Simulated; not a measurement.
**Band structure of Cs2PtC2**

```yaml
crystal:
  lattice:
    - [5.63010, 0.00000, 0.00000]
    - [-2.81505, 4.87581, 0.00000]
    - [0.00000, 0.00000, 5.22940]
  atoms:
    - { symbol: Cs, position: [0.33333, 0.66667, 0.26830] }
    - { symbol: Cs, position: [0.66667, 0.33333, 0.73170] }
    - { symbol: Pt, position: [0.00000, 0.00000, 0.00000] }
    - { symbol: C, position: [0.00000, 0.00000, 0.37950] }
    - { symbol: C, position: [0.00000, 0.00000, 0.62050] }
```

Atoms are numbered in the order listed.

The cell is COD entry 1526418, as deposited and not checked against the literature; nothing was relaxed.

Spin–orbit coupling is left out, though it moves levels of the heavy atoms by tenths of an eV or more.

Theory: DFT, PBE, all-electron LAPW, scalar-relativistic.

Sampling and basis: a Γ-centred 7×7×7 k mesh, Fermi–Dirac smearing of 0.05 eV, basis error target 1 meV/atom, no spin polarisation.

Points in fractions of the reciprocal vectors of this cell: Γ (0, 0, 0), M (0.5, 0, 0), K (0.333, 0.333, 0), A (0, 0, 0.5), L (0.5, 0, 0.5), H (0.333, 0.333, 0.5). The path joins them by straight lines in the order Γ–M–K–Γ–A–L–H–A–L; legs that retrace an earlier one aren't tabulated. Energies are in eV from the top of the valence band.

Q: Is there a gap, and where are the band edges?

A: 1.28 eV, indirect from L (0.5, 0, 0.5) to A (0, 0, 0.5).

Q: List the levels between -14 and 7 eV at the symmetry points.

A: 
Γ: -13.56, -9.30, -9.14 (×2), -8.66 (×2), -8.60, -6.26, -5.22, -2.77 (×2), -2.49 (×2), -2.00, -1.41 (×2), 2.36, 3.09, 3.80 (×2), 4.40 (×2), 4.77 (×2), 6.62 (×2), 6.87
M: -13.63, -9.29, -9.11, -9.07, -8.85, -8.81, -8.56, -6.18, -5.04, -2.82, -2.56, -2.52, -2.37, -1.59, -1.46, -1.46, 2.03, 2.51, 3.07, 4.47, 5.11, 5.23, 5.27, 6.00, 6.06, 6.11, 6.83, 6.92
K: -13.64, -9.22, -9.08 (×2), -8.88 (×2), -8.58, -6.18, -4.99, -2.73 (×2), -2.37 (×2), -1.54, -1.53 (×2), 2.27 (×2), 3.86, 4.09 (×2), 5.34 (×2), 5.44, 6.79 (×2)
A: -13.36, -9.14, -9.05, -8.93 (×2), -8.87 (×2), -8.14, -3.91 (×2), -2.57, -1.74, -1.41 (×2), -0.07 (×2), 1.28 (×2), 3.77, 4.46 (×2), 4.83, 5.20 (×2), 5.40, 6.36
L: -13.41, -9.57, -9.36, -9.07, -8.80, -8.77, -8.54, -7.78, -3.92, -3.70, -2.43, -1.67, -1.49, -1.47, -0.06, 0.00, 1.42, 2.21, 4.09, 4.18, 4.50, 4.61, 4.68, 4.72, 6.05, 6.37, 6.86, 6.98
H: -13.42, -9.47 (×2), -9.22, -8.88, -8.55 (×2), -7.74, -3.81 (×2), -2.40, -1.59, -1.48 (×2), -0.09 (×2), 1.79 (×2), 4.21 (×2), 4.57, 4.60, 4.69 (×2), 5.91, 6.46, 6.57 (×2)

Run time: the run behind this (5 atoms in its input) took 12 min on 2 threads of Intel Xeon Platinum 8259CL (Skylake/Cascade Lake), with a peak memory of 2.4 GiB. The command was `dft run input.yaml --threads 2 --pin off --max-ram 6144MiB --backend cpu --events-out ev --progress --plain --runs-dir out`. The host was shared, so the time is rough. The program was a development build.
